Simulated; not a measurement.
The system is ZrSe2.

```
Zr Se
1.0
     3.79800    0.00000    0.00000
    -1.89900    3.28916    0.00000
     0.00000    0.00000    6.19200
Zr Se
1 2
Direct
  0.00000 0.00000 0.00000
  0.66667 0.33333 0.75000
  0.33333 0.66667 0.25000
```

```yaml
Program: an electronic-structure code
Task: relaxation of cell and atoms
Functional: revPBE
Potentials_or_basis: all-electron LAPW, scalar-relativistic
Basis_error_allowed: 0.002 eV/atom
k_mesh: 8 × 8 × 5
Occupations: fermi-dirac, width 0.05 eV
Spin: no spin polarisation
```

At the start: volume 25.78 Å³/atom.

Q: Where does the relaxation end?

A: Over 16 steps the energy falls by 44.9 meV/atom and the volume is 38.30 Å³/atom (+48.5 %); space group P-3m1 (No. 164, to 0.05 Å).

Step by step:
```tsv
step	energy change (eV)	largest force (eV/Å)	volume (Å³)
1	0.0000	0.3332	77.35
2	-0.0248	0.5961	83.96
3	-0.0773	0.1059	88.14
4	-0.0989	0.1119	88.18
5	-0.1120	0.0651	90.67
6	-0.1222	0.0551	94.65
7	-0.1288	0.0084	99.01
8	-0.1315	0.0659	102.94
9	-0.1329	0.0697	107.01
10	-0.1341	0.0373	110.47
11	-0.1343	0.0081	110.70
12	-0.1344	0.0016	112.30
13	-0.1345	0.0076	114.13
14	-0.1345	0.0014	114.64
15	-0.1345	0.0002	114.90
16	-0.1346	0.0002	114.90
```

Final structure:
```
Zr Se
1.0
     3.83061    0.00000    0.00000
    -1.91530    3.31740    0.00000
     0.00000    0.00000    9.04162
Zr Se
1 2
Direct
  0.00000 0.00000 0.00000
  0.66667 0.33333 0.82507
  0.33333 0.66667 0.17493
```

Caveat: the volume moved by over 15 %; this functional lacks dispersion, which binds the layers, so the pressure and a relaxed spacing across them are unreliable, and here the layers came unbound.

Timing: the revPBE cell relaxation behind this (3 atoms in its input) took 2.6 min on 2 threads of Arm Neoverse V2, with a peak memory of 0.47 GiB. The command was `dft run input.yaml --threads 2 --pin off --max-ram 6144MiB --backend cpu --events-out ev --progress --plain --runs-dir out`. The host was shared with other jobs. The program was a development build.
